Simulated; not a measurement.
NbB2: experiment and calculation

**What was measured.**

From “Evidence of unconventional superconductivity in the Ni-doped NbB2 system”, 2018, arxiv:1810.09976, for a powder of NbB2: lattice constant a 3.1125 ± 0.0005 Å; lattice constant c 3.2653 ± 0.0004 Å.

The runs below are set against these values where they give the same quantity.

All numbers below come from DFT PBE, scalar-relativistic, plane waves, PAW.

Plane waves to 420 eV, a k mesh through Γ of 18×18×14 on the computed 3-atom cell and Gaussian smearing (0.10 eV); no spin polarisation.

Relaxed structure, symmetry kept:

```cif
data_structure
_symmetry_space_group_name_H-M 'P6/mmm'
_symmetry_Int_Tables_number 191
_cell_length_a 3.1089
_cell_length_b 3.1089
_cell_length_c 3.3272
_cell_angle_alpha 90.000
_cell_angle_beta 90.000
_cell_angle_gamma 120.000
_cell_volume 27.85
loop_
_atom_site_label
_atom_site_type_symbol
_atom_site_symmetry_multiplicity
_atom_site_Wyckoff_symbol
_atom_site_fract_x
_atom_site_fract_y
_atom_site_fract_z
_atom_site_occupancy
Nb1 Nb 1 a 0.00000 0.00000 0.00000 1
B1 B 2 d 0.33333 0.66667 0.50000 1
```

| Quantity | Value |
| --- | --- |
| Space group | P6/mmm (No. 191) |
| Volume per atom | 9.28 Å³ |
| Formation energy from the elements' standard states (uncorrected) | -0.730 eV/atom |
| Kohn–Sham band gap | none (metal) |
| Density of states at the Fermi level | 1.04 states/eV per cell |
| Löwdin character within 0.5 eV of the Fermi level | Nb 4d 73 %, B 2p 23 % |
| Bader charges (e) | Nb (1 in the cell) 1.34, B (2 in the cell) -0.67 |

Measured lattice constant a of NbB2: 3.1125 Å (powder; the paper above). This calculation gives 3.109 Å (-0.1 %). 3 values of this kind are on record (3.1024 to 3.1125 Å); this one was drawn at random among those near their median, those with a stated uncertainty first. Measured lattice constant c of NbB2: 3.2653 Å (powder; the paper above). This calculation gives 3.327 Å (+1.9 %). 2 values of this kind are on record (3.2653 to 3.267 Å); this one was drawn at random, those with a stated uncertainty first. 1 more, off the median of the measured values, is set aside. The calculation is for 0 K without zero-point motion.

Cost: 1 run of about 1.4 core-minutes, on Intel Xeon Processor @ 2.50GHz (Skylake/Cascade Lake) (shared hosts).